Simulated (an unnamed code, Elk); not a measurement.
# KBr: Kohn–Sham core eigenvalues

```
CELL_PARAMETERS angstrom
0.00000 3.29250 3.29250
3.29250 0.00000 3.29250
3.29250 3.29250 0.00000
ATOMIC_POSITIONS crystal
K 0.00000 0.00000 0.00000
Br 0.50000 0.50000 0.50000
```

Atom numbers follow the list: K1, Br2.

Conventional cell: a = 6.585 Å, b = 6.585 Å, c = 6.585 Å, α = 90.00°, β = 90.00°, γ = 90.00°. K (atom 1) is surrounded by 6 Br at 3.29 Å. Around Br (atom 2) lie 6 K at 3.29 Å.

The cell is COD entry 1010046, as deposited and not checked against the literature; nothing was relaxed. It is an old determination, and later ones may differ.

All numbers below come from Elk 11.2.3 with local patches, DFT, PBE, all-electron APW+lo, Dirac cores, scalar-relativistic bands.

The runs use a Γ-centred 7×7×7 k mesh, Fermi–Dirac smearing of 0.0136 eV, R·Kmax = 8 on the mean sphere radius, lmax = 10, no spin polarisation; local orbitals for empty d or f shells were added to the species files; the unnamed code's LAPW agrees with Elk's plain run of this crystal within 0.15 eV in the gap (where the two part, Elk's levels and gaps are left out).

Levels are Kohn–Sham eigenvalues in eV below the valence-band top. Cores are solved by the Dirac equation on point nuclei, without Breit or QED terms; the bands are scalar-relativistic. These are initial-state values: measured binding energies are usually larger (except deep s levels of the heaviest atoms), while splittings and shifts carry over better.

Br2 (sphere radius 2.40 bohr, 33.54 e inside): 1s 13305.1, 2s 1723.82, 2p1/2 1551.45, 2p3/2 1503.95, 3s 229.47, 3p1/2 169.55, 3p3/2 162.71

Q: List the core levels of K1.

A: 1s 3514.2, 2s 345.68, 2p1/2 274.33, 2p3/2 271.43.

Q: What are the spin–orbit splittings of the core shells of Br2?

A: 2p 47.5 eV, 3p 6.8 eV.

Wall time of the runs with 2 atoms in the input: unnamed code, 11 s on one thread of Arm Neoverse V1. The times give a sense of scale. The hosts were shared, so the times are rough. The unnamed code was a development build.
